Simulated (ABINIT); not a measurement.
# BiSe (Fm-3m) in ABINIT: equation of state

Aim: energy against volume of BiSe in PBE, for its equilibrium volume and stiffness.

All numbers are computed with ABINIT 10.8.3 (patched build); they aren't measurements. Logs are shortened: lines on timing, memory, paths and dates and some standing lists are left out, and cuts for length are marked. The log counts tension as positive stress, the text compression.

## Step 1: Starting point

The structure is cubic, space group Fm-3m (No. 225). Conventional cell: a = 5.990 Å, b = 5.990 Å, c = 5.990 Å, α = 90.00°, β = 90.00°, γ = 90.00°. Bi (site symmetry m-3m) is surrounded by 6 Se at 3.00 Å. Se (site symmetry m-3m) is surrounded by 6 Bi at 3.00 Å.

Measurements of this composition are mostly on another form, of space group No. 164.

## Step 2: Equation of state, PBE

Input file run.abi:

```
ndtset 7
getwfk -1
scalecart1 3*0.9795861087
scalecart2 3*0.9864848297
scalecart3 3*0.9932883884
scalecart4 3*1.0000000000
scalecart5 3*1.0066227096
scalecart6 3*1.0131594038
scalecart7 3*1.0196128224

pp_dirpath "./"
pseudos "Bi.GGA_PBE-JTH.xml, Se.GGA_PBE-JTH.xml"

acell 4.2355696193 4.2355696193 4.2355696193 Angstrom
rprim
     0.0000000000     0.7071067812     0.7071067812
     0.7071067812     0.0000000000     0.7071067812
     0.7071067812     0.7071067812     0.0000000000
ntypat 2
znucl 83 34
natom 2
typat 1 2
xred
     0.0000000000     0.0000000000     0.0000000000
     0.5000000000     0.5000000000     0.5000000000

ecut 22.0
pawecutdg 44.0

kptopt 1
ngkpt 8 8 8
nshiftk 1
shiftk 0.0 0.0 0.0

ixc 11

nband 15
occopt 3
tsmear 0.05 eV

nstep 100
tolvrs 1.0e-9

iomode 3
prtwf 1
prtden 0
prteig 0
prtebands 0
enunit 1
```

Potentials or basis: JTH PAW PBE v2.0.

The run is started by

```console
> abinit run.abi > log 2>&1
```

run.abo:

```text
.Version 10.8.3 of ABINIT
 DATASET    1 : space group Fm -3 m (#225); Bravais cF (face-center cubic)
================================================================================
 Values of the parameters that define the memory need for DATASET  1.
     intxc =       0    ionmov =       0      iscf =      17    lmnmax =      18
     lnmax =       6     mgfft =      36  mpssoang =       3    mqgrid =    3001
     natom =       2  nloc_mem =       2    nspden =       1   nspinor =       1
    nsppol =       1      nsym =      48    n1xccc =       1    ntypat =       2
    occopt =       3   xclevel =       2
       mpw =        1700          nfft =       46656          nkpt =          29
 PAW method is used; the additional fine FFT grid is defined by:
   mgfftf=        48    nfftf =    110592
================================================================================
================================================================================
[... 71 lines left out ...]
 DATASET    7 : space group Fm -3 m (#225); Bravais cF (face-center cubic)
================================================================================
 Values of the parameters that define the memory need for DATASET  7.
     intxc =       0    ionmov =       0      iscf =      17    lmnmax =      18
     lnmax =       6     mgfft =      36  mpssoang =       3    mqgrid =    3001
     natom =       2  nloc_mem =       2    nspden =       1   nspinor =       1
    nsppol =       1      nsym =      48    n1xccc =       1    ntypat =       2
    occopt =       3   xclevel =       2
       mpw =        1924          nfft =       46656          nkpt =          29
 PAW method is used; the additional fine FFT grid is defined by:
   mgfftf=        50    nfftf =    125000
================================================================================
================================================================================

--------------------------------------------------------------------------------
------------- Echo of variables that govern the present computation ------------
--------------------------------------------------------------------------------
 -outvars: echo values of preprocessed input variables --------
            acell      8.0040665677E+00  8.0040665677E+00  8.0040665677E+00 Bohr
              amu      2.08980370E+02  7.89600000E+01
             ecut      2.20000000E+01 Hartree
           enunit           1
           getwfk          -1
              ixc          11
           jdtset        1    2    3    4    5    6    7
         kptrlatt        8    0    0      0    8    0      0    0    8
          kptrlen1     6.27253794E+01
          kptrlen2     6.31671220E+01
          kptrlen3     6.36027711E+01
          kptrlen4     6.40325325E+01
          kptrlen5     6.44566014E+01
          kptrlen6     6.48751625E+01
          kptrlen7     6.52883912E+01
            natom           2
            nband          15
           ndtset           7
            ngfft          36      36      36
          ngfftdg1         48      48      48
          ngfftdg2         48      48      48
          ngfftdg3         48      48      48
          ngfftdg4         48      48      48
          ngfftdg5         50      50      50
          ngfftdg6         50      50      50
          ngfftdg7         50      50      50
             nkpt          29
            nstep         100
             nsym          48
           ntypat           2
           occopt           3
        pawecutdg      4.40000000E+01 Hartree
         pawxcdev           0
           prtden           0
        prtebands           0
           prteig           0
            rprim1     0.0000000000E+00  6.9267198023E-01  6.9267198023E-01
                       6.9267198023E-01  0.0000000000E+00  6.9267198023E-01
                       6.9267198023E-01  6.9267198023E-01  0.0000000000E+00
            rprim2     0.0000000000E+00  6.9755011263E-01  6.9755011263E-01
                       6.9755011263E-01  0.0000000000E+00  6.9755011263E-01
                       6.9755011263E-01  6.9755011263E-01  0.0000000000E+00
            rprim3     0.0000000000E+00  7.0236095512E-01  7.0236095512E-01
                       7.0236095512E-01  0.0000000000E+00  7.0236095512E-01
                       7.0236095512E-01  7.0236095512E-01  0.0000000000E+00
            rprim4     0.0000000000E+00  7.0710678120E-01  7.0710678120E-01
                       7.0710678120E-01  0.0000000000E+00  7.0710678120E-01
                       7.0710678120E-01  7.0710678120E-01  0.0000000000E+00
            rprim5     0.0000000000E+00  7.1178974407E-01  7.1178974407E-01
                       7.1178974407E-01  0.0000000000E+00  7.1178974407E-01
                       7.1178974407E-01  7.1178974407E-01  0.0000000000E+00
            rprim6     0.0000000000E+00  7.1641188486E-01  7.1641188486E-01
                       7.1641188486E-01  0.0000000000E+00  7.1641188486E-01
                       7.1641188486E-01  7.1641188486E-01  0.0000000000E+00
            rprim7     0.0000000000E+00  7.2097514092E-01  7.2097514092E-01
                       7.2097514092E-01  0.0000000000E+00  7.2097514092E-01
                       7.2097514092E-01  7.2097514092E-01  0.0000000000E+00
          spgroup         225
           tolvrs      1.00000000E-09
           tsmear      1.83746611E-03 Hartree
            typat      1  2
           useylm           1
           xangst1     0.0000000000E+00  0.0000000000E+00  0.0000000000E+00
                       2.9338603956E+00  2.9338603956E+00  2.9338603956E+00
           xangst2     0.0000000000E+00  0.0000000000E+00  0.0000000000E+00
                       2.9545220650E+00  2.9545220650E+00  2.9545220650E+00
           xangst3     0.0000000000E+00  0.0000000000E+00  0.0000000000E+00
                       2.9748987233E+00  2.9748987233E+00  2.9748987233E+00
           xangst4     0.0000000000E+00  0.0000000000E+00  0.0000000000E+00
                       2.9950000001E+00  2.9950000001E+00  2.9950000001E+00
           xangst5     0.0000000000E+00  0.0000000000E+00  0.0000000000E+00
                       3.0148350153E+00  3.0148350153E+00  3.0148350153E+00
           xangst6     0.0000000000E+00  0.0000000000E+00  0.0000000000E+00
                       3.0344124144E+00  3.0344124144E+00  3.0344124144E+00
           xangst7     0.0000000000E+00  0.0000000000E+00  0.0000000000E+00
                       3.0537404031E+00  3.0537404031E+00  3.0537404031E+00
            xcart1     0.0000000000E+00  0.0000000000E+00  0.0000000000E+00
                       5.5441926393E+00  5.5441926393E+00  5.5441926393E+00
            xcart2     0.0000000000E+00  0.0000000000E+00  0.0000000000E+00
                       5.5832375358E+00  5.5832375358E+00  5.5832375358E+00
            xcart3     0.0000000000E+00  0.0000000000E+00  0.0000000000E+00
                       5.6217438394E+00  5.6217438394E+00  5.6217438394E+00
            xcart4     0.0000000000E+00  0.0000000000E+00  0.0000000000E+00
                       5.6597297472E+00  5.6597297472E+00  5.6597297472E+00
            xcart5     0.0000000000E+00  0.0000000000E+00  0.0000000000E+00
                       5.6972124937E+00  5.6972124937E+00  5.6972124937E+00
            xcart6     0.0000000000E+00  0.0000000000E+00  0.0000000000E+00
                       5.7342084163E+00  5.7342084163E+00  5.7342084163E+00
            xcart7     0.0000000000E+00  0.0000000000E+00  0.0000000000E+00
                       5.7707330216E+00  5.7707330216E+00  5.7707330216E+00
             xred      0.0000000000E+00  0.0000000000E+00  0.0000000000E+00
                       5.0000000000E-01  5.0000000000E-01  5.0000000000E-01
            znucl       83.00000   34.00000

================================================================================

 chkinp: Checking input parameters for consistency, jdtset=   1.

 chkinp: Checking input parameters for consistency, jdtset=   2.
[... 40 lines left out ...]
 getcut: wavevector=  0.0000  0.0000  0.0000  ngfft=  48  48  48
         ecut(hartree)=     44.000   => boxcut(ratio)=   2.05020

--- Pseudopotential description ------------------------------------------------
- pspini: atom type   1  psp file is ./Bi.GGA_PBE-JTH.xml
 Pseudopotential format is: paw10
 basis_size (lnmax)=  6 (lmn_size= 18), orbitals=   0   0   1   1   2   2
 Spheres core radius: rc_sph= 2.41230754
 Shapefunction is BESSEL type: shapef(r,l)=aa(1,l)*jl(q(1,l)*r)+aa(2,l)*jl(q(2,l)*r)
 Radius for shape functions =  2.20555141
 Compensation charge density is not taken into account in XC energy/potential

- pspini: atom type   2  psp file is ./Se.GGA_PBE-JTH.xml
 Pseudopotential format is: paw10
 basis_size (lnmax)=  4 (lmn_size=  8), orbitals=   0   0   1   1
 Spheres core radius: rc_sph= 2.21132333
 Shapefunction is BESSEL type: shapef(r,l)=aa(1,l)*jl(q(1,l)*r)+aa(2,l)*jl(q(2,l)*r)
 Radius for shape functions =  2.00656599
 Compensation charge density is not taken into account in XC energy/potential

   1.24233745E+03                                ecore*ucvol(ha*bohr**3)
--------------------------------------------------------------------------------

[... 1224 lines left out ...]
-Cartesian components of stress tensor (GPa)         [Pressure=  1.6226E+00 GPa]
- sigma(1 1)= -1.62263947E+00  sigma(3 2)=  0.00000000E+00
- sigma(2 2)= -1.62263947E+00  sigma(3 1)=  0.00000000E+00
- sigma(3 3)= -1.62263947E+00  sigma(2 1)=  0.00000000E+00

== END DATASET(S) ==============================================================
================================================================================

 -outvars: echo values of variables after computation  --------
            acell      8.0040665677E+00  8.0040665677E+00  8.0040665677E+00 Bohr
           etotal1    -8.1735094994E+01
           etotal2    -8.1737637568E+01
           etotal3    -8.1739698384E+01
           etotal4    -8.1741323800E+01
           etotal5    -8.1742554891E+01
           etotal6    -8.1743430228E+01
           etotal7    -8.1743983304E+01
            fcart1    -0.0000000000E+00 -0.0000000000E+00 -0.0000000000E+00
                      -0.0000000000E+00 -0.0000000000E+00 -0.0000000000E+00
            fcart2    -0.0000000000E+00 -0.0000000000E+00 -0.0000000000E+00
                      -0.0000000000E+00 -0.0000000000E+00 -0.0000000000E+00
            fcart3    -0.0000000000E+00 -0.0000000000E+00 -0.0000000000E+00
                      -0.0000000000E+00 -0.0000000000E+00 -0.0000000000E+00
            fcart4    -0.0000000000E+00 -0.0000000000E+00 -0.0000000000E+00
                      -0.0000000000E+00 -0.0000000000E+00 -0.0000000000E+00
            fcart5    -0.0000000000E+00 -0.0000000000E+00 -0.0000000000E+00
                      -0.0000000000E+00 -0.0000000000E+00 -0.0000000000E+00
[... 38 lines left out ...]
                       0.0000000000E+00  0.0000000000E+00  0.0000000000E+00
           xangst1     0.0000000000E+00  0.0000000000E+00  0.0000000000E+00
                       2.9338603956E+00  2.9338603956E+00  2.9338603956E+00
           xangst2     0.0000000000E+00  0.0000000000E+00  0.0000000000E+00
                       2.9545220650E+00  2.9545220650E+00  2.9545220650E+00
           xangst3     0.0000000000E+00  0.0000000000E+00  0.0000000000E+00
                       2.9748987233E+00  2.9748987233E+00  2.9748987233E+00
           xangst4     0.0000000000E+00  0.0000000000E+00  0.0000000000E+00
                       2.9950000001E+00  2.9950000001E+00  2.9950000001E+00
           xangst5     0.0000000000E+00  0.0000000000E+00  0.0000000000E+00
                       3.0148350153E+00  3.0148350153E+00  3.0148350153E+00
           xangst6     0.0000000000E+00  0.0000000000E+00  0.0000000000E+00
                       3.0344124144E+00  3.0344124144E+00  3.0344124144E+00
           xangst7     0.0000000000E+00  0.0000000000E+00  0.0000000000E+00
                       3.0537404031E+00  3.0537404031E+00  3.0537404031E+00
             xred      0.0000000000E+00  0.0000000000E+00  0.0000000000E+00
                       5.0000000000E-01  5.0000000000E-01  5.0000000000E-01
 Calculation completed.
```

Run time: 4.5 min. Hardware: 1 thread of Arm Neoverse N1, shared host; peak memory 0.17 GiB.

What came out:

| Quantity | Value |
| --- | --- |
| Equilibrium volume | 29.27 Å³/atom (rough: see the caveat) |
| Bulk modulus | 56 GPa (rough) |

Energy against volume, from the lowest point:
```csv
volume (Å³/atom),energy (meV/atom)
25.253,120.93
25.791,86.34
26.328,58.30
26.865,36.18
27.403,19.43
27.940,7.52
28.477,0.00
```

Caveat: pressures at fixed basis lie under the slope of the energies; the minimum lies near or beyond the end of the volumes run.
